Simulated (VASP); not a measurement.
BaF2 (Frankdicksonite):

```
Ba F
1.0
     0.00000    3.10005    3.10005
     3.10005    0.00000    3.10005
     3.10005    3.10005    0.00000
Ba F
1 2
Direct
  0.00000 0.00000 0.00000
  0.75000 0.75000 0.75000
  0.25000 0.25000 0.25000
```

| Property | Result |
| --- | --- |
| Program | VASP 6.6.1 |
| Task | single point |
| Functional | PBE |
| Potentials or basis | VASP PAW PBE potentials, release 64 (Ba_sv, F) |
| Cutoff | 520 eV |
| k mesh | 8 × 8 × 8 |
| Occupations | fermi-dirac, width 0.05 eV |
| Spin | no spin polarisation |

On this cell: pressure 2.4 GPa; largest force zero by symmetry; band gap on the k mesh 6.76 eV, indirect (least direct gap 6.84 eV).

The same run follows on a disturbed copy (atoms moved at random, drawn with an rms of 0.05 Å):

```
Ba F
1.0
     0.00000    3.10005    3.10005
     3.10005    0.00000    3.10005
     3.10005    3.10005    0.00000
Ba F
1 2
Direct
  0.01209 0.01108 0.98309
  0.75274 0.75754 0.74234
  0.23943 0.25306 0.25909
```

Task: What changes?

Result: The energy moves by +5.8 meV/atom; pressure 2.5 GPa; largest force 0.320 eV/Å; band gap on the k mesh 6.75 eV, indirect (least direct gap 6.79 eV).

Forces in eV/Å, atoms in the order of the input:
```
Ba   0.156  0.056 -0.273
F    0.012  0.020  0.011
F   -0.168 -0.076  0.262
```

Stress tensor (GPa, compression positive):
```
 2.55  0.51 -0.22
 0.51  2.57 -0.36
-0.22 -0.36  2.51
```

Caveats: spin-orbit coupling is left out, which moves the levels of the heavy elements.

A k mesh can miss the band edges.

Of two timed runs behind this (PBE single point; inputs of 3 atoms), the shorter took 41 s of wall time and the longer 5.6 min, on one MPI rank of Intel Xeon Platinum 8488C (Sapphire Rapids). Launch command: `mpirun -np 1 vasp_std > vasp.out`. The hosts were shared, so the times are rough.
